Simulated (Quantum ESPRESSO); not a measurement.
# GaN (F-43m) in Quantum ESPRESSO: notebook, part 2 of 2

Quantum ESPRESSO 7.5. The steps go on from the part before.

### 4 Single point, vdW-DF, 10.99 Å³/atom

File pw.in:

```
&CONTROL
  calculation = 'scf'
  prefix = 'pwscf'
  outdir = './tmp'
  pseudo_dir = './pseudo'
  tprnfor = .true.
  tstress = .true.
  disk_io = 'nowf'
/
&SYSTEM
  ibrav = 0
  nat = 2
  ntyp = 2
  ecutwfc = 84
  nbnd = 15
  input_dft = 'vdw-df'
  occupations = 'smearing'
  smearing = 'fd'
  degauss = 0.00367493
/
&ELECTRONS
  conv_thr = 4d-10
  electron_maxstep = 120
  mixing_beta = 0.5
/
ATOMIC_SPECIES
Ga    69.7230 Ga.upf
N     14.0070 N.upf
CELL_PARAMETERS angstrom
   0.0000000000    2.2230441631    2.2230441631
   2.2230441631    0.0000000000    2.2230441631
   2.2230441631    2.2230441631    0.0000000000
ATOMIC_POSITIONS crystal
Ga     0.0000000000    0.0000000000    0.0000000000
N      0.2500000000    0.2500000000    0.2500000000
K_POINTS automatic
10 10 10 0 0 0
```

Launch:

```sh
$ OMP_NUM_THREADS=1 pw.x -in pw.in > pw.out
```

Results (log left out):

| Quantity | Value |
| --- | --- |
| Free energy | -2373.0867 eV |
| Pressure | 18.7 GPa |
| Band gap on the k mesh | 2.16 eV, direct |

Caveat: the potentials were made for another functional, which shifts forces and pressure.

### 5 Single point, vdW-DF, 11.21 Å³/atom

pw.in: that of step 4 with these lines changed.

```diff
@@ -29,5 +29,5 @@
 CELL_PARAMETERS angstrom
-   0.0000000000    2.2230441631    2.2230441631
-   2.2230441631    0.0000000000    2.2230441631
-   2.2230441631    2.2230441631    0.0000000000
+   0.0000000000    2.2383759866    2.2383759866
+   2.2383759866    0.0000000000    2.2383759866
+   2.2383759866    2.2383759866    0.0000000000
 ATOMIC_POSITIONS crystal
```

Launch:

```sh
$ OMP_NUM_THREADS=1 pw.x -in pw.in > pw.out
```

The run converged. Its results:

| Item | Value |
| --- | --- |
| Free energy | -2373.1333 eV |
| Pressure | 14.0 GPa |
| Band gap on the k mesh | 2.02 eV, direct |

Caveat: the potentials were made for another functional, which shifts forces and pressure.

### 6 Single point, vdW-DF, 11.44 Å³/atom

pw.in: that of step 5 with these lines changed.

```diff
@@ -29,5 +29,5 @@
 CELL_PARAMETERS angstrom
-   0.0000000000    2.2383759866    2.2383759866
-   2.2383759866    0.0000000000    2.2383759866
-   2.2383759866    2.2383759866    0.0000000000
+   0.0000000000    2.2535006075    2.2535006075
+   2.2535006075    0.0000000000    2.2535006075
+   2.2535006075    2.2535006075    0.0000000000
 ATOMIC_POSITIONS crystal
```

Potentials or basis: PseudoDojo 0.4.1 SR PBE standard.

Launch:

```sh
$ OMP_NUM_THREADS=1 pw.x -in pw.in > pw.out
```

It converged, with:

- Free energy: -2373.1671 eV
- Pressure: 9.7 GPa
- Band gap on the k mesh: 1.88 eV, direct

Caveat: the potentials were made for another functional, which shifts forces and pressure.

### 7 Single point, vdW-DF, 11.67 Å³/atom

pw.in: that of step 6 with these lines changed.

```diff
@@ -29,5 +29,5 @@
 CELL_PARAMETERS angstrom
-   0.0000000000    2.2535006075    2.2535006075
-   2.2535006075    0.0000000000    2.2535006075
-   2.2535006075    2.2535006075    0.0000000000
+   0.0000000000    2.2684248875    2.2684248875
+   2.2684248875    0.0000000000    2.2684248875
+   2.2684248875    2.2684248875    0.0000000000
 ATOMIC_POSITIONS crystal
```

Launch:

```sh
$ OMP_NUM_THREADS=1 pw.x -in pw.in > pw.out
```

The run converged. Its results:

```
Free energy            : -2373.1894 eV
Pressure               : 5.9 GPa
Band gap on the k mesh : 1.75 eV, direct
```

Caveat: the potentials were made for another functional, which shifts forces and pressure.

### 8 Single point, vdW-DF, 11.90 Å³/atom

pw.in: that of step 7 with these lines changed.

```diff
@@ -29,5 +29,5 @@
 CELL_PARAMETERS angstrom
-   0.0000000000    2.2684248875    2.2684248875
-   2.2684248875    0.0000000000    2.2684248875
-   2.2684248875    2.2684248875    0.0000000000
+   0.0000000000    2.2831553320    2.2831553320
+   2.2831553320    0.0000000000    2.2831553320
+   2.2831553320    2.2831553320    0.0000000000
 ATOMIC_POSITIONS crystal
```

Launch:

```sh
$ OMP_NUM_THREADS=1 pw.x -in pw.in > pw.out
```

The run converged. Its results:

```yaml
Free_energy: -2373.2014 eV
Pressure: 2.5 GPa
Band_gap_on_the_k_mesh: 1.61 eV, direct
```

Caveat: the potentials were made for another functional, which shifts forces and pressure.

### 9 Single point, vdW-DF, 12.13 Å³/atom

pw.in: that of step 8 with these lines changed.

```diff
@@ -29,5 +29,5 @@
 CELL_PARAMETERS angstrom
-   0.0000000000    2.2831553320    2.2831553320
-   2.2831553320    0.0000000000    2.2831553320
-   2.2831553320    2.2831553320    0.0000000000
+   0.0000000000    2.2976981147    2.2976981147
+   2.2976981147    0.0000000000    2.2976981147
+   2.2976981147    2.2976981147    0.0000000000
 ATOMIC_POSITIONS crystal
```

Potentials or basis: PseudoDojo 0.4.1 SR PBE standard.

Launch:

```sh
$ OMP_NUM_THREADS=1 pw.x -in pw.in > pw.out
```

Results (log left out):

```
Free energy            : -2373.2041 eV
Pressure               : -0.6 GPa
Band gap on the k mesh : 1.48 eV, direct
```

Caveat: the potentials were made for another functional, which shifts forces and pressure.

### 10 Equation of state, vdW-DF

No new run: the results of the series are fitted here.

Results:

| Property | Result |
| --- | --- |
| Equilibrium volume | 12.08 Å³/atom (rough: see the caveat) |
| Bulk modulus | 159 GPa (rough) |

Energy against volume, from the lowest point:
| volume (Å³/atom) | energy (meV/atom) |
| --- | --- |
| 10.757 | 89.05 |
| 10.986 | 58.69 |
| 11.215 | 35.41 |
| 11.444 | 18.50 |
| 11.673 | 7.33 |
| 11.902 | 1.33 |
| 12.131 | 0.00 |

Caveat: the potentials were made for another functional, which shifts forces and pressure; the minimum lies near or beyond the end of the volumes run.

### 11 Comparison with measurements

Step 2. Against the measured gap of GaN, 3.299 eV (direct; 0 K; a printed reference work, textbook), the calculated 1.88 eV is off by -1.42 eV. Spin-orbit coupling on Ga is left out. The value is that of vdW-DF, without temperature or zero-point motion. The cell is a database's relaxed one, not the measured one, which moves gaps too.
